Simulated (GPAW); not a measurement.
# SiC (Moissanite) (P6_3mc) in GPAW: further runs

Aim: see how the results for SiC (Moissanite) move with the level of theory and the settings. Levels: revPBE+D4, PBE+D4. Tasks: relaxation of cell and atoms.

All numbers are computed with GPAW 26.7.0; they aren't measurements. Logs are shortened: lines on timing, memory, paths and dates and some standing lists are left out, and cuts for length are marked. The log counts tension as positive stress, the text compression.

## 1. The crystal as given

It takes space group P6_3mc (No. 186, hexagonal). Conventional cell: a = 3.076 Å, b = 3.076 Å, c = 5.048 Å, α = 90.00°, β = 90.00°, γ = 120.00°. Around Si (site symmetry 3m) lie 4 C at 1.87 to 1.94 Å. C (site symmetry 3m) is surrounded by 4 Si at 1.87 to 1.94 Å.

## 2. Relaxation of cell and atoms, revPBE+D4

The input, run.py:

```python
from ase import Atoms
from ase.calculators.mixing import SumCalculator
from ase.filters import FrechetCellFilter
from ase.io import write
from ase.optimize import BFGS
from dftd4.ase import DFTD4
from gpaw import GPAW, PW

atoms = Atoms(['Si', 'Si', 'C', 'C'],
              cell=[[3.076, 0.0, 0.0],
                    [-1.538, 2.663894142, 0.0],
                    [0.0, 0.0, 5.048]],
              scaled_positions=[[0.6666666667, 0.3333333333, 0.5],
                                [0.3333333333, 0.6666666667, 0.0],
                                [0.6666666667, 0.3333333333, 0.885],
                                [0.3333333333, 0.6666666667, 0.385]],
              pbc=True)

calc = GPAW(mode=PW(800),
            xc='revPBE',
            kpts={'size': (7, 7, 4), 'gamma': True},
            occupations={'name': 'fermi-dirac', 'width': 0.05},
            nbands=18,
            convergence={'density': 1e-05, 'energy': 1e-05},
            maxiter=150,
            txt='gpaw.txt')
atoms.calc = SumCalculator([calc, DFTD4(method='revpbe')])
opt = BFGS(FrechetCellFilter(atoms), trajectory='relax.traj', logfile='-')
done = opt.run(fmax=0.02, steps=60)
calc.write('gs.gpw')
write('result.traj', atoms)
print('Converged:', done)
print('Cell:', atoms.cell.cellpar().round(4))
print('Volume:', round(atoms.get_volume(), 4))
print(atoms.get_scaled_positions().round(5))
```

Potentials or basis: the program's PAW data sets (release 1.2.1) made for this functional, pw.

Launch:

```
$ OMP_NUM_THREADS=1 python run.py
```

gpaw.txt:

```text
__  _  _
 | _ |_)|_||  |
 |__||  | ||/\| - 26.7.0

Input parameters:
  mode=PW(ecut=800.0),
  convergence={'density': 1e-05, 'energy': 1e-05},
  kpts=MonkhorstPack(size=(7, 7, 4), gamma=True),
  maxiter=150,
  nbands=18,
  occupations=Occupations(name='fermi-dirac', width=0.05),
  xc=XC(name='revPBE')

Diagonalizing LCAO Hamiltonian
Converting LCAO to pw mode

           C

           Si
        C

        Si

Atoms  # Å, Bohr magnetons
|   | symbol |         x |        y |        z |    initial magnetic moments |
|---|--------|-----------|----------|----------|-----------------------------|
| 0 |     Si |  1.538000 | 0.887965 | 2.524000 | ( 0.0000,  0.0000,  0.0000) |
| 1 |     Si | -0.000000 | 1.775929 | 0.000000 | ( 0.0000,  0.0000,  0.0000) |
| 2 |      C |  1.538000 | 0.887965 | 4.467480 | ( 0.0000,  0.0000,  0.0000) |
| 3 |      C | -0.000000 | 1.775929 | 1.943480 | ( 0.0000,  0.0000,  0.0000) |

Unit cell  # Å
| periodic |         x |        y |        z |  lengths |     angles |
|----------|-----------|----------|----------|----------|------------|
|      yes |  3.076000 | 0.000000 | 0.000000 | 3.076000 |  90.000000 |
|      yes | -1.538000 | 2.663894 | 0.000000 | 3.076000 |  90.000000 |
|      yes |  0.000000 | 0.000000 | 5.048000 | 5.048000 | 120.000000 |

Number of symmetries: 6
Symmetry operations  # r_c * U_cc + t_c -> r_c
|   | kind |            matrix            |
|---|------|------------------------------|
| 0 |  σ   |  1, 1, 0,  0,-1, 0,  0, 0, 1 |
| 1 |  E   |  1, 0, 0,  0, 1, 0,  0, 0, 1 |
| 2 |  C3  |  0, 1, 0, -1,-1, 0,  0, 0, 1 |
| 3 |  σ   |  0,-1, 0, -1, 0, 0,  0, 0, 1 |
| 4 |  σ   | -1, 0, 0,  1, 1, 0,  0, 0, 1 |
| 5 |  C3  | -1,-1, 0,  1, 0, 0,  0, 0, 1 |

BZ-sampling:
  Number of BZ points: 196
  Number of IBZ points: 28
[... 210 lines left out ...]
        Si

Atoms  # Å, Bohr magnetons
|   | symbol |         x |        y |        z |    initial magnetic moments |
|---|--------|-----------|----------|----------|-----------------------------|
| 0 |     Si |  1.538029 | 0.887982 | 2.532066 | ( 0.0000,  0.0000,  0.0000) |
| 1 |     Si | -0.000000 | 1.775963 | 0.010741 | ( 0.0000,  0.0000,  0.0000) |
| 2 |      C |  1.538029 | 0.887982 | 4.452003 | ( 0.0000,  0.0000,  0.0000) |
| 3 |      C | -0.000000 | 1.775963 | 1.930680 | ( 0.0000,  0.0000,  0.0000) |

Unit cell  # Å
| periodic |         x |         y |        z |  lengths |     angles |
|----------|-----------|-----------|----------|----------|------------|
|      yes |  3.076059 | -0.000000 | 0.000000 | 3.076059 |  90.000000 |
|      yes | -1.538029 |  2.663945 | 0.000000 | 3.076059 |  90.000000 |
|      yes |  0.000000 |  0.000000 | 5.042648 | 5.042648 | 120.000000 |

Number of symmetries: 6
Symmetry operations  # r_c * U_cc + t_c -> r_c
|   | kind |            matrix            |
|---|------|------------------------------|
| 0 |  σ   |  1, 1, 0,  0,-1, 0,  0, 0, 1 |
| 1 |  E   |  1, 0, 0,  0, 1, 0,  0, 0, 1 |
| 2 |  C3  |  0, 1, 0, -1,-1, 0,  0, 0, 1 |
| 3 |  σ   |  0,-1, 0, -1, 0, 0,  0, 0, 1 |
| 4 |  σ   | -1, 0, 0,  1, 1, 0,  0, 0, 1 |
| 5 |  C3  | -1,-1, 0,  1, 0, 0,  0, 0, 1 |

BZ-sampling:
  Number of BZ points: 196
  Number of IBZ points: 28
[... 901 lines left out ...]
Stress tensor  # eV/Ang^3
|         x |         y |         z |
|-----------|-----------|-----------|
| -0.051811 | -0.000000 | -0.000000 |
| -0.000000 | -0.051811 |  0.000000 |
| -0.000000 |  0.000000 | -0.053713 |

Forces  # eV/Ang
|        x |        y |        z |
|----------|----------|----------|
|  0.00000 |  0.00000 |  0.01554 |  # Si   0
| -0.00000 | -0.00000 |  0.01548 |  # Si   1
|  0.00000 |  0.00000 | -0.01554 |  # C    2
| -0.00000 | -0.00000 | -0.01547 |  # C    3

Diagonalizing LCAO Hamiltonian
Converting LCAO to pw mode

           C

           Si
        C

        Si

Atoms  # Å, Bohr magnetons
|   | symbol |         x |        y |        z |    initial magnetic moments |
|---|--------|-----------|----------|----------|-----------------------------|
| 0 |     Si |  1.534160 | 0.885748 | 2.539757 | ( 0.0000,  0.0000,  0.0000) |
| 1 |     Si | -0.000000 | 1.771495 | 0.022659 | ( 0.0000,  0.0000,  0.0000) |
| 2 |      C |  1.534160 | 0.885748 | 4.432606 | ( 0.0000,  0.0000,  0.0000) |
| 3 |      C | -0.000000 | 1.771495 | 1.915511 | ( 0.0000,  0.0000,  0.0000) |

Unit cell  # Å
| periodic |         x |         y |         z |  lengths |     angles |
|----------|-----------|-----------|-----------|----------|------------|
|      yes |  3.068320 | -0.000000 | -0.000000 | 3.068320 |  90.000000 |
|      yes | -1.534160 |  2.657243 |  0.000000 | 3.068320 |  90.000000 |
|      yes | -0.000000 |  0.000000 |  5.034192 | 5.034192 | 120.000000 |
[... 433 lines left out ...]
Stress tensor  # eV/Ang^3
|         x |         y |         z |
|-----------|-----------|-----------|
| -0.057791 |  0.000000 | -0.000000 |
|  0.000000 | -0.057790 |  0.000000 |
| -0.000000 |  0.000000 | -0.056387 |

Forces  # eV/Ang
|        x |        y |        z |
|----------|----------|----------|
| -0.00001 |  0.00001 |  0.00278 |  # Si   0
|  0.00001 | -0.00001 |  0.00287 |  # Si   1
|  0.00008 | -0.00004 | -0.00272 |  # C    2
| -0.00008 |  0.00004 | -0.00279 |  # C    3

# Writing to gs.gpw (mode='')
```

Run time: 4.7 min. Hardware: 1 thread of Arm Neoverse N1, shared host; peak memory 0.28 GiB.

What came out:

| Quantity | Value |
| --- | --- |
| Free energy | -31.1663 eV |
| Relaxed volume | 10.25 Å³/atom |
| Relaxed cell | a = 3.067 Å, b = 3.067 Å, c = 5.034 Å, α = 90.00°, β = 90.00°, γ = 120.00° |
| Space group after relaxing (to 0.05 Å) | P6_3mc (No. 186) |
| Energy gained by relaxing | 9.5 meV/atom |
| Ionic steps | 7 |
| Pressure after relaxing | 0.0 GPa |
| Largest force after relaxing | 0.010 eV/Å |
| Band gap on the k mesh | 2.59 eV, indirect (least direct gap 4.07 eV) |
| Dispersion energy per atom | -0.651 eV |

Forces in eV/Å, atoms in the order of the input:
```
Si   0.000  0.000  0.009
Si   0.000  0.000  0.010
C    0.000  0.000 -0.009
C    0.000  0.000 -0.010
```

Step by step:
| step | energy change (eV) | largest force (eV/Å) | pressure (GPa) | volume (Å³) |
| --- | --- | --- | --- | --- |
| 1 | 0.0000 | 0.7527 | -1.48 | 41.36 |
| 2 | -0.0264 | 0.4215 | -1.49 | 41.32 |
| 3 | -0.0373 | 0.0643 | -1.09 | 41.22 |
| 4 | -0.0377 | 0.0033 | -0.97 | 41.20 |
| 5 | -0.0380 | 0.0222 | -0.67 | 41.15 |
| 6 | -0.0381 | 0.0259 | -0.12 | 41.05 |
| 7 | -0.0382 | 0.0096 | 0.04 | 41.02 |

Final structure:
```cif
data_structure
_symmetry_space_group_name_H-M 'P 1'
_symmetry_Int_Tables_number 1
_cell_length_a 3.0673
_cell_length_b 3.0673
_cell_length_c 5.0339
_cell_angle_alpha 90.000
_cell_angle_beta 90.000
_cell_angle_gamma 120.000
_cell_volume 41.02
loop_
_atom_site_label
_atom_site_type_symbol
_atom_site_fract_x
_atom_site_fract_y
_atom_site_fract_z
_atom_site_occupancy
Si1 Si 0.66667 0.33333 0.50461 1
Si2 Si 0.33333 0.66667 0.00461 1
C1 C 0.66667 0.33333 0.88039 1
C2 C 0.33333 0.66667 0.38040 1
```

Caveat: the real-space grid changes only in steps as the cell moves; an odd mesh through Γ misses points on the zone boundary, where band edges often lie. Expect the measured gap to be larger: semilocal functionals such as revPBE lack the derivative discontinuity.

## 3. Relaxation of cell and atoms, PBE+D4

The input, run.py:

```python
from ase.calculators.mixing import SumCalculator
from ase.filters import FrechetCellFilter
from ase.io import read, write
from ase.optimize import FIRE
from dftd4.ase import DFTD4
from gpaw import GPAW, PW

atoms = read('SiC.cif')

calc = GPAW(mode=PW(800),
            xc='PBE',
            kpts={'size': (7, 7, 4), 'gamma': True},
            occupations={'name': 'fermi-dirac', 'width': 0.05},
            nbands=18,
            convergence={'density': 1e-05, 'energy': 1e-05},
            maxiter=150,
            txt='gpaw.txt')
atoms.calc = SumCalculator([calc, DFTD4(method='pbe')])
opt = FIRE(FrechetCellFilter(atoms), trajectory='relax.traj', logfile='-')
done = opt.run(fmax=0.02, steps=100)
calc.write('gs.gpw')
write('result.traj', atoms)
print('Converged:', done)
print('Cell:', atoms.cell.cellpar().round(4))
print('Volume:', round(atoms.get_volume(), 4))
print(atoms.get_scaled_positions().round(5))
```

The input, SiC.cif:

```cif
data_SiC
_cell_length_a 3.07600000
_cell_length_b 3.07600000
_cell_length_c 5.04800000
_cell_angle_alpha 90.00000000
_cell_angle_beta 90.00000000
_cell_angle_gamma 120.00000000
_space_group_name_H-M_alt 'P1'
_space_group_name_Hall 'P 1'
_space_group_IT_number 1
loop_
_space_group_symop_operation_xyz
'x,y,z'
loop_
_atom_site_label
_atom_site_type_symbol
_atom_site_symmetry_multiplicity
_atom_site_Wyckoff_symbol
_atom_site_fract_x
_atom_site_fract_y
_atom_site_fract_z
_atom_site_occupancy
Si1 Si 1 a 0.6666666667 0.3333333333 0.5000000000 1
Si2 Si 1 a 0.3333333333 0.6666666667 0.0000000000 1
C1 C 1 a 0.6666666667 0.3333333333 0.8850000000 1
C2 C 1 a 0.3333333333 0.6666666667 0.3850000000 1
```

Potentials or basis: GPAW PAW data sets (gpaw-data 1.2.1), pw.

Launch:

```
$ OMP_NUM_THREADS=1 python run.py
```

Wall time 7.1 min (1 thread of Arm Neoverse N1, shared host); peak memory 0.3 GiB.

It converged, with:

```yaml
Free_energy: -31.2595 eV
Relaxed_volume: 10.36 Å³/atom
Relaxed_cell: a = 3.079 Å, b = 3.079 Å, c = 5.049 Å, α = 90.00°, β = 90.00°, γ = 120.00°
Space_group_after_relaxing_to_0.05_Å: P6_3mc (No. 186)
Energy_gained_by_relaxing: 9.1 meV/atom
Ionic_steps: 17
Pressure_after_relaxing: 0.0 GPa
Largest_force_after_relaxing: 0.019 eV/Å
Band_gap_on_the_k_mesh: 2.59 eV, indirect (least direct gap 4.01 eV)
Dispersion_energy_per_atom: -0.328 eV
```

Forces on the atoms (eV/Å):
```
Si   0.000  0.000  0.019
Si   0.000  0.000  0.019
C    0.000  0.000 -0.019
C    0.000  0.000 -0.019
```

Stress tensor (GPa, compression positive):
```
-0.08  0.00  0.00
 0.00 -0.08  0.00
 0.00  0.00  0.19
```

Step by step:
| step | energy change (eV) | largest force (eV/Å) | pressure (GPa) | volume (Å³) |
| --- | --- | --- | --- | --- |
| 1 | 0.0000 | 0.7523 | 0.76 | 41.36 |
| 2 | -0.0198 | 0.5201 | 0.51 | 41.38 |
| 3 | -0.0358 | 0.0855 | 0.23 | 41.40 |
| 4 | -0.0264 | 0.4343 | 0.09 | 41.44 |
| 5 | -0.0283 | 0.3892 | 0.08 | 41.44 |
| 6 | -0.0313 | 0.3051 | 0.06 | 41.44 |
| 7 | -0.0343 | 0.1924 | 0.03 | 41.44 |
| 8 | -0.0362 | 0.0641 | 0.02 | 41.44 |
| 9 | -0.0363 | 0.0660 | 0.02 | 41.44 |
| 10 | -0.0363 | 0.0645 | 0.02 | 41.44 |
| 11 | -0.0363 | 0.0617 | 0.02 | 41.44 |
| 12 | -0.0363 | 0.0575 | 0.02 | 41.44 |
| 13 | -0.0363 | 0.0519 | 0.02 | 41.44 |
| 14 | -0.0364 | 0.0452 | 0.02 | 41.44 |
| 15 | -0.0364 | 0.0375 | 0.02 | 41.45 |
| 16 | -0.0364 | 0.0290 | 0.02 | 41.45 |
| 17 | -0.0365 | 0.0190 | 0.01 | 41.45 |

Final structure:
```
Si C
1.0
     3.07884    0.00000    0.00000
    -1.53942    2.66635    0.00000
     0.00000    0.00000    5.04861
Si C
2 2
Direct
  0.66667 0.33333 0.50445
  0.33333 0.66667 0.00445
  0.66667 0.33333 0.88055
  0.33333 0.66667 0.38055
```

Levels at points of the mesh, in eV from the valence-band top:
```
           k point  band 4  band 5  band 6  band 7  band 8  band 9  band 10  band 11  band 12  band 13
(0.00, 0.00, 0.00)   -1.32   -1.32   -0.10    0.00    0.00    4.77     6.22     6.64     6.64     7.73
(0.00, 0.00, 0.50)   -4.43   -0.72   -0.72   -0.72   -0.72    5.87     5.87     7.33     7.33     7.33
```

Caveat: the real-space grid changes only in steps as the cell moves; an odd mesh through Γ misses points on the zone boundary, where band edges often lie. A hybrid or GW would open this gap; PBE tends to underestimate it.
